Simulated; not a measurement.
All cells below were computed with PBE (plane-wave PAW, no spin polarisation, atoms fixed as given).

Question: Which of them gave these results: no gap, pressure 8.6 GPa, largest force 0.00 eV/Å, largest positive Bader charge +1.67 e?
A.
KYS2 (420 eV, 8×8×8 mesh on the cell that ran, as a rule the primitive one, fermi-dirac 0.1 eV)
Space group R-3m:H (No. 166). a = 4.058 Å, b = 4.058 Å, c = 22.405 Å, α = 90.00°, β = 90.00°, γ = 120.00°
| atom | site | symmetry | x | y | z |
| --- | --- | --- | --- | --- | --- |
| K | 3b | -3m | 0.3333 | 0.6667 | 0.1667 |
| Y | 3a | -3m | 0.0000 | 0.0000 | 0.0000 |
| S | 6c | 3m | 0.0000 | 0.0000 | 0.2653 |
B.
ThAs (420 eV, 10×10×10 mesh on the cell that ran, as a rule the primitive one, fermi-dirac 0.1 eV)
Space group Fm-3m (No. 225). a = 5.867 Å, b = 5.867 Å, c = 5.867 Å, α = 90.00°, β = 90.00°, γ = 90.00°
```json
{"atom": "As", "site": "4b", "symmetry": "m-3m", "x": "0.5000", "y": "0.0000", "z": "0.0000"}
{"atom": "Th", "site": "4a", "symmetry": "m-3m", "x": "0.0000", "y": "0.0000", "z": "0.0000"}
```
C.
BeSe (420 eV, 9×9×9 mesh on the cell that ran, as a rule the primitive one, fermi-dirac 0.1 eV)
```
Be Se
1.0
     0.00000    2.57000    2.57000
     2.57000    0.00000    2.57000
     2.57000    2.57000    0.00000
Be Se
1 1
Direct
  0.00000 0.00000 0.00000
  0.25000 0.25000 0.25000
```

Answer: B. The others gave BeSe: gap 2.71 eV, 1.7 GPa; KYS2: gap 2.31 eV, -1.1 GPa.

Origins: BeSe, a database entry at a rescaled volume; ThAs, a known structure type with other elements, at an estimated volume; KYS2, a known structure type with other elements, at an estimated volume. Caveats for one or more cells: many states at the Fermi level without spin polarisation, so a magnetic state may lie lower.

Timing: 3 timed runs behind this (inputs of 2 to 4 atoms) took 13 to 26 s of wall time each, on one thread (processor not recorded). The program was a development build.
